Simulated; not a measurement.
Crystal: NaNiO2.

```
Ni Na O
1.0
     2.66500   -1.43000    0.00000
     2.66500    1.43000    0.00000
    -1.95766    0.00000    5.23600
Ni Na O
1 1 2
Direct
  0.00000 0.00000 0.00000
  0.50000 0.50000 0.50000
  0.72200 0.72200 0.20500
  0.27800 0.27800 0.79500
```

Base run:

* Program: an electronic-structure code
* Functional: PBE
* Potentials or basis: built-in PAW
* Cutoff: 420 eV (not typed: the program's choice for these potentials)
* k mesh: 11 × 11 × 5
* Occupations: fermi-dirac, width 0.05 eV
* Spin: no spin polarisation

Its results: band gap on the k mesh none (metal or under the smearing width); pressure -0.4 GPa; largest force 1.019 eV/Å.

The run is repeated on the same cell with these changes: spin from no spin polarisation to collinear spin, random start. What comes out?

Band gap on the k mesh none (metal or under the smearing width); pressure -0.3 GPa; net moment -1.00 μB per cell; site moments Ni -0.74; Na -0.00; O -0.11 μB; largest force 0.930 eV/Å.

Caveats: semilocal functionals often make such compounds metallic where correlation or magnetic order opens a gap, which also shifts bond lengths; an odd number of electrons without spin polarisation forces a metal (some runs); a magnetic or distorted state may lie lower (some runs); a cell with one magnetic atom can't hold antiferromagnetic order, which such compounds often take (some runs).

Time and hardware: of two timed runs behind this (PBE single point; inputs of 4 atoms), the shorter took 4.2 s of wall time and the longer 13 s, on 2 threads of Arm Neoverse V2. Launch command: `dft run input.yaml --threads 2 --pin off --max-ram 5632MiB --backend cpu --events-out ev --progress --plain --runs-dir out`. The hosts were shared with other jobs. The program was a development build.
